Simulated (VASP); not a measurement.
# ZnO: relaxation with set parts of the cell free, by free to move

ZnO, P1 (no. 1), 4 atoms in the cell. SCAN, constrained relaxation; PAW potentials Zn, O (PBE set).

| Free to move | Volume (Å³/atom) | Pressure in a fresh run at the final cell (GPa) | Pressure printed at the end of the relaxation (GPa) | Ionic steps, all stages | Electronic steps, all stages |
|---|---|---|---|---|---|
| atoms | 12.092 | -3.65 | -3.59 | 12 | 141 |
| atoms, shape and volume | 11.796 | -0.04 | -0.04 | 23 | 226 |
| atoms and shape at fixed volume | 12.092 | -3.44 | -3.44 | 14 | 154 |
| shape alone | 12.092 | -3.59 | -3.70 | 14 | 154 |
| shape and volume | 11.781 | 0.18 | -0.09 | 19 | 199 |
| volume alone | 11.835 | -0.01 | -0.06 | 8 | 128 |
| atoms and volume | 11.798 | -0.05 | -0.05 | 20 | 187 |
| atoms and the z components of the lattice | 11.932 | -1.92 | -1.77 | 17 | 179 |

Limits: the start was distorted on purpose (random strain, atoms moved at random), so the space group given is the start's and not the crystal's.

## Input of the first row

INCAR.step1:
```
  ALGO = Normal
  EDIFF = 1E-6
  EDIFFG = -0.01
  ENCUT = 550
  IBRION = 2
  ISIF = 2
  ISMEAR = 0
  ISYM = 0
  KPAR = 4
  LASPH = True
  LCHARG = False
  LMIXTAU = True
  LREAL = False
  LWAVE = False
  METAGGA = SCAN
  NELM = 100
  NSW = 80
  POTIM = 0.5
  PREC = Accurate
  SIGMA = 0.05
```

INCAR.step3, as INCAR.step1 but for:
```
- EDIFFG = -0.01
- IBRION = 2
- NSW = 80
- POTIM = 0.5
+ NSW = 0
```

KPOINTS:
```
k-points
0
Gamma
  6 6 4
```

POSCAR.step1:
```
ZnO
1.0
    3.2605370000     -0.0078230000     -0.0033550000
   -1.6370440000      2.8433720000      0.0161340000
   -0.0053750000      0.0267440000      5.2246880000
Zn O
2 2
Direct
    0.6777940000      0.3372310000     -0.0008130000
    0.3217110000      0.6719390000      0.5002160000
    0.3299420000      0.6666170000      0.8785000000
    0.6705530000      0.3242120000      0.3801160000
```

POSCAR.step3:
```
ZnO
1.0
    3.2605370000     -0.0078230000     -0.0033550000
   -1.6370440000      2.8433720000      0.0161340000
   -0.0053750000      0.0267440000      5.2246880000
Zn O
2 2
Direct
    0.6688093017      0.3331016519      0.9988102374
    0.3306587463      0.6650269582      0.4986062554
    0.3377962299      0.6700054824      0.8802818978
    0.6627357221      0.3318649075      0.3803206094
```

Commands (each step's output is kept before the next begins):
```
cat potpaw_PBE.64/Zn/POTCAR potpaw_PBE.64/O/POTCAR > POTCAR
cp INCAR.step1 INCAR
cp POSCAR.step1 POSCAR
mpirun -np 4 vasp_std > vasp.out
cp CONTCAR POSCAR
mpirun -np 4 vasp_std > vasp.out
# POSCAR: the CONTCAR of the step before
cp INCAR.step3 INCAR
cp POSCAR.step3 POSCAR
mpirun -np 4 vasp_std > vasp.out
```

Changes of the last row against the first:
```
(steps 1 and 2)
- ISIF = 2
+ ISIF = 3
+ LATTICE_CONSTRAINTS = .FALSE. .FALSE. .TRUE.
```

VASP 6.6.1 took 784 s on 4 cores (Intel Xeon Platinum 8259CL @ 2.50GHz (Skylake/Cascade Lake)), a shared host.
